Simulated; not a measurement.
How far is PAW off for ThIn₃?

```yaml
crystal:
  lattice:
    - [4.96000, 0.00000, 0.00000]
    - [0.00000, 4.96000, 0.00000]
    - [0.00000, 0.00000, 4.96000]
  atoms:
    - { symbol: Th, position: [0.00000, 0.00000, 0.00000] }
    - { symbol: In, position: [0.00000, 0.50000, 0.50000] }
    - { symbol: In, position: [0.50000, 0.00000, 0.50000] }
    - { symbol: In, position: [0.50000, 0.50000, 0.00000] }
```

Atom numbers follow the list: Th1, In2, In3, In4.

The conventional cell has a = 4.960 Å, b = 4.960 Å, c = 4.960 Å, α = 90.00°, β = 90.00°, γ = 90.00°. Th (atom 1) has 12 In at 3.51 Å as nearest neighbours. Around In (atom 2) lie 4 Th at 3.51 Å and 8 In at 3.51 Å.

The geometry is COD entry 1539567, unchecked; take it as a test cell.

Spin–orbit coupling is left out, though it moves levels of the heavy atoms by tenths of an eV or more.

Levels of theory: DFT, PBE, PAW with the program's default frozen-core files, scalar-relativistic; DFT, PBE, all-electron PAW with datasets made for the crystal, scalar-relativistic; DFT, PBE, all-electron LAPW, scalar-relativistic.

For PAW: a Γ-centred 7×7×7 k mesh, Fermi–Dirac smearing of 0.03 eV, cutoff 420 eV, no spin polarisation. The crystal-made all-electron datasets (AE datasets) take a cutoff of 260 eV at this cell. LAPW targets a basis error of 0.5 meV/atom. The runs share mesh, smearing and spin set-up. Plane-wave (PAW) pressures include the program's estimate of the Pulay term.

Stress and pressure are positive in compression.

No spin–orbit coupling: at heavy atoms the gradients can be off by tens of per cent for that reason.

In a metal, gradients converge slowly with the k mesh: the values move by tens of per cent from one mesh to another, at times in sign, so only the comparison on one mesh counts.

Levels count from the Fermi level.

| quantity | PAW | AE datasets | LAPW |
| --- | --- | --- | --- |
| pressure (GPa) | -6.29 | -6.27 | -6.27 |
| highest filled level at M (eV) | -0.742 | -0.745 | -0.745 |
| lowest empty level at M (eV) | 0.723 | 0.727 | 0.728 |
| highest filled level at R (eV) | -1.447 | -1.448 | -1.448 |
| lowest empty level at R (eV) | ? | 1.286 | 1.286 |
| field gradient Vzz at In2 (10²¹ V/m²) | 12.06 | 12.10 | – |

**Question.** What belongs in the row "lowest empty level at R (eV)", column "PAW"?

**Answer.** 1.276.

Cost: 3 timed runs behind this (inputs of 4 atoms) needed 19 to 82 s of wall time each, on one thread (processor not recorded). The program was a development build.
